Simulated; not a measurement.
**SO3: field gradients at two levels of theory**

Cell: a COD entry, its atoms then relaxed with PBE in this cell.

Space group Pna2_1 (No. 33); a = 10.8200, b = 12.3840, c = 5.1910 Å.

```csv
site,Wyckoff,site symmetry,x,y,z
S1,4a,1,0.1245,0.0852,0.1988
S5,4a,1,0.3035,0.9239,0.0484
S9,4a,1,0.3606,0.1497,0.9911
O13,4a,1,0.0008,0.1040,0.1193
O17,4a,1,0.1670,0.0894,0.4579
O21,4a,1,0.1598,0.9674,0.0676
O25,4a,1,0.2983,0.8364,0.8725
O29,4a,1,0.3571,0.9195,0.2987
O33,4a,1,0.3634,0.0243,0.8801
O37,4a,1,0.4158,0.1535,0.2395
O41,4a,1,0.3935,0.2156,0.7784
O45,4a,1,0.2085,0.1633,0.0120
```

One atom of each set is listed.

First run. Level of theory: DFT, PBE, plane waves and PAW, scalar-relativistic, 420 eV cutoff, Γ-centred 2×2×5 k-points, Fermi–Dirac smearing 0.02 eV.

```tsv
site	V_zz (10²¹ V/m²)	η
S1	-9.26	0.37
S5	-9.29	0.38
S9	-9.49	0.36
O13	11.95	0.28
O17	11.70	0.06
O21	16.63	0.88
O25	11.89	0.27
O29	11.71	0.07
O33	16.56	0.90
O37	11.61	0.09
O41	11.92	0.30
O45	16.68	0.89
```

Second run. The same atoms and settings, except that the functional is r2SCAN and the cutoff is 500 eV.

Problem. What does the second run give?

Solution. 

```
site    V_zz     η  change of V_zz
  S1  -10.05  0.40           -0.79
  S5  -10.08  0.41           -0.79
  S9  -10.32  0.38           -0.83
 O13   12.42  0.28           +0.47
 O17   12.19  0.06           +0.49
 O21   17.20  0.89           +0.57
 O25   12.38  0.26           +0.49
 O29   12.19  0.08           +0.48
 O33   17.13  0.91           +0.57
 O37   12.08  0.10           +0.47
 O41   12.40  0.31           +0.48
 O45   17.27  0.90           +0.59
```

The largest change of V_zz is on S9, from -9.49 to -10.32. In per cent, |V_zz| changes by +9 on S, +3 to +4 on O (all sites that start above 0.5).

The database positions were far from equilibrium, so the relaxed structure may not be the compound's real one.
For the second run: At this cell the principal stresses reach 5 GPa in size with r2SCAN, which can matter for small gradients. The largest force is 1.0 eV/Å, so the atoms aren't at the calculated equilibrium and relaxing them would move these values.

Timing: of two timed runs behind this (inputs of 48 atoms), the shorter took 2.4 min of wall time and the longer 5.7 min, on 4 threads of Arm Neoverse V2. Launch command: `dft run input.yaml --threads 4 --pin off --max-ram 8192MiB --backend cpu --events-out ev --progress --plain --runs-dir out`. The hosts were shared, and the program was a development build.
